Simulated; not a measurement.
# TiO: moving Ti off its site

TiO, P-62m, a = 4.958 Å, c = 2.836 Å. This isn't the usual stable structure of the compound. The program: PBEsol, PAW, 420 eV, Γ-centred 12×12×16 mesh on 6 atoms, Gaussian smearing 0.15 eV; no spin polarisation.

```
Ti O
1.0
     4.95844    0.00000    0.00000
    -2.47922    4.29413    0.00000
     0.00000    0.00000    2.83597
Ti O
3 3
Cartesian
  2.4792 1.4314 1.4180
  0.0000 2.8628 1.4180
  0.0000 0.0000 0.0000
  1.5007 2.5992 0.0000
  1.9571 0.0000 0.0000
  -0.9786 1.6949 0.0000
```

Atom 3 (Ti) moves by x along the unit vector (0.000, 0.000, -1.000), with its periodic images; all else is held. y is the free energy of the cell over the start, F the force along the path summed over the moved atoms. Symmetry makes y even in x.

| x (Å) | y (meV) | F (eV/Å) |
| --- | --- | --- |
| -0.300 | ? | ? |
| -0.100 | 46.6 | 0.93 |
| 0.000 | 0.0 | 0.00 |
| 0.050 | 11.7 | -0.47 |
| 0.150 | 104.5 | -1.38 |
| 0.200 | 184.7 | -1.82 |
| 0.250 | 286.4 | -2.24 |

Question: Fit y = c2 x² + c4 x⁴ to the energies of the other rows, give the force constant, and predict energy and force of the missing row.

Answer: Least squares on the rows shown. y = 4678.9 x² − 1542.7 x⁴. The force constant is 2 c2 = 9.36 eV/Å² (for all images moving together, not for a lone atom). The force −dy/dx at the missing row is 2.64 eV/Å (computed 2.63). At x = -0.300 the fit asked for gives 408.6 meV. The run gave 408.3 meV, so the fit is 0.3 meV too high, a small miss on the scale of the series.

Spin polarisation was left out, and a magnetic state may lie lower.

Cost: 7 runs of about 5.8 core-minutes in all, on Arm Neoverse V1 (shared hosts).